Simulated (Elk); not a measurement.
# Run on GdRh (Pm-3m) — spin–orbit coupling with moments along z; Kerr spectrum broadened by 0.5 eV

Method: DFT, LDA (Perdew-Wang), all-electron APW+lo, Dirac cores, scalar-relativistic bands with second-variational spin-orbit coupling (Elk 11.2.3 with local patches).

Command: `OMP_NUM_THREADS=2 elk`

```
tasks
  0
  15

xctype
  3

rgkmax
  7.5

gmaxvr
  14.0

lmaxapw
  9

lmaxo
  7

lmaxi
  2

nrmtscf
  1.5

nempty
  14

epspot
  1e-06

epsengy
  1e-05

maxscl
  160

lradstp
  4

swidth
  0.0011025

reducebf
  0.5

spinpol
  .true.

cmagz
  .true.

spinorb
  .true.

sppath
  './'

avec
  6.49120923809 0.00000000000 0.00000000000
  0.00000000000 6.49120923809 0.00000000000
  0.00000000000 0.00000000000 6.49120923809

atoms
  2
  'Gd.in'
  1
  0.000000000000 0.000000000000 0.000000000000   0.00000 0.00000 -0.50000
  'Rh.in'
  1
  0.500000000000 0.500000000000 0.500000000000   0.00000 0.00000 0.00000

ngridk
  7 7 7

wplot
  90 100 1
  0 0.33
```

Muffin-tin radii in the species files: Gd 2.69, Rh 2.50 bohr. Elk works in atomic units; in this build a moment starts against its seed field.

Run 2 in the same folder changes elk.in so:

```diff
 tasks
-  0
+  1
   15
+  120
 
 epspot
-  1e-06
+  0.0001
 
 epsengy
-  1e-05
+  0.001
 
 maxscl
-  160
+  25
 
 ngridk
-  7 7 7
+  11 11 11
```

Run 3 in the same folder changes elk.in so:

```diff
 tasks
-  1
-  15
-  120
+  122
 
 swidth
-  0.0011025
+  0.018375
 
 spinorb
+  .true.
+
+intraband
   .true.
```

LSJ.OUT:

```
Expectation values are computed only over the muffin-tin

Species : 1 (Gd)
 atom : 1
  L :  -0.5849649330E-18 -0.2004477813E-18  0.7809577366E-01
  S :   0.1408484373E-19  0.2743463409E-19   3.446042450    
  J :  -0.5708800892E-18 -0.1730131472E-18   3.524138224    

Species : 2 (Rh)
 atom : 1
  L :  -0.1138269501E-17 -0.2320347382E-18  0.1387370130E-03
  S :  -0.2838613736E-19  0.1043028870E-18 -0.1600987886E-01
  J :  -0.1166655639E-17 -0.1277318512E-18 -0.1587114184E-01
```

PLASMA_11.OUT:

```
  0.1852559563     : plasma frequency
```

INFO.OUT of the last self-consistent run, last loops:

```


┌─────────────────┐
│ Loop number : 8 │
└─────────────────┘

Energies :
 Fermi                       :     0.32978261876629
 sum of occupied eigenvalues :     -9788.9144560790
 electron kinetic            :      17271.231702121
 core electron kinetic       :      16906.414927487
 Coulomb                     :     -32947.848887096
 Coulomb potential           :     -26559.842058142
 nuclear-nuclear             :     -1693.5403137553
 electron-nuclear            :     -35991.263264376
 Hartree                     :      4736.9546910353
 Madelung                    :     -19667.927858025
 xc potential                :     -499.68321800181
 xc effective B-field        :    -0.62088625872976
 external B-field            :      0.0000000000000
 exchange                    :     -366.54643527119
 correlation                 :     -10.602607186418
 electron entropic           :    -0.90804137056313E-04
 total energy                :     -16053.766318237
 (external B-field energy excluded from total)

Density of states at Fermi energy :    23.03228729
 (states/Hartree/unit cell)

Estimated indirect band gap :   0.1445138264E-02
 from k-point 93 to k-point 166
Estimated direct band gap   :   0.3076697336E-02
 at k-point 184

Charges :
 core                        :    74.00000000
 valence                     :    35.00000000
 interstitial                :    3.202716551
 muffin-tins (core leakage)
  species : 1 (Gd)
   atom 1                    :    61.98646530     (  0.2060512959E-04)
  species : 2 (Rh)
   atom 1                    :    43.81081815     ( -0.1108771265E-05)
 total in muffin-tins        :    105.7972834
 total calculated charge     :    108.9998935
 total charge                :    109.0000000
 error                       :   0.1064581391E-03

Moments :
 interstitial                :   0.1088219406
 muffin-tins
  species : 1 (Gd)
   atom 1                    :    6.891986051
  species : 2 (Rh)
   atom 1                    :  -0.3174404472E-01
 total in muffin-tins        :    6.860242006
 total moment                :    6.969063947

RMS change in Kohn-Sham potential (target) :   0.8632581373E-05 (  0.1000000000E-03)
Absolute change in total energy (target)   :   0.9358272509E-03 (  0.1000000000E-02)

Convergence targets achieved

┌─────────────────┐
│ Loop number : 9 │
└─────────────────┘

Energies :
 Fermi                       :     0.32978550439995
 sum of occupied eigenvalues :     -9788.9144525992
 electron kinetic            :      17271.231788947
 core electron kinetic       :      16906.414957001
 Coulomb                     :     -32947.848863645
 Coulomb potential           :     -26559.842245558
 nuclear-nuclear             :     -1693.5403137553
 electron-nuclear            :     -35991.263042885
 Hartree                     :      4736.9544929952
 Madelung                    :     -19667.927740866
 xc potential                :     -499.68310780255
 xc effective B-field        :    -0.62089282478244
 external B-field            :      0.0000000000000
 exchange                    :     -366.54643967385
 correlation                 :     -10.602606710972
 electron entropic           :    -0.90796037250828E-04
 total energy                :     -16053.766211879
 (external B-field energy excluded from total)

Density of states at Fermi energy :    23.02240967
 (states/Hartree/unit cell)

Estimated indirect band gap :   0.1456499941E-02
 from k-point 93 to k-point 166
Estimated direct band gap   :   0.3083114357E-02
 at k-point 184

Charges :
 core                        :    74.00000000
 valence                     :    35.00000000
 interstitial                :    3.202709521
 muffin-tins (core leakage)
  species : 1 (Gd)
   atom 1                    :    61.98644976     (  0.2060511103E-04)
  species : 2 (Rh)
   atom 1                    :    43.81084072     ( -0.1108771500E-05)
 total in muffin-tins        :    105.7972905
 total calculated charge     :    108.9998935
 total charge                :    109.0000000
 error                       :   0.1064624798E-03

Moments :
 interstitial                :   0.1088962666
 muffin-tins
  species : 1 (Gd)
   atom 1                    :    6.892060063
  species : 2 (Rh)
   atom 1                    :  -0.3202063600E-01
 total in muffin-tins        :    6.860039427
 total moment                :    6.968935693

┌──────────────────────────────┐
│ Self-consistent loop stopped │
└──────────────────────────────┘

Wrote STATE.OUT
```

Site moments (μB): Gd1 6.89, Rh2 -0.03. Cell moment 6.97 μB.

Elk makes no search for lower states. An unnamed-code run of the same cell ends with similar spin moments, but no second code checked the orbital moments or the optical spectrum, which moves with the basis, the empty states and the mesh. Without U a semilocal functional puts the f levels too near the Fermi level, which can change moments and the order of magnetic states; site and cell moments are spin moments. With open f shells a run can end in a state that isn't the lowest. Elk adds the coupling by second variation, which makes splittings of heavy p states low. The magnetic state is the one that this cell and start allow. It needn't be the compound's measured order, which may need a larger cell or be absent.

It took 3.2 min on 2 threads of Arm Neoverse V2, with other jobs on the host, peak memory 0.24 GiB.
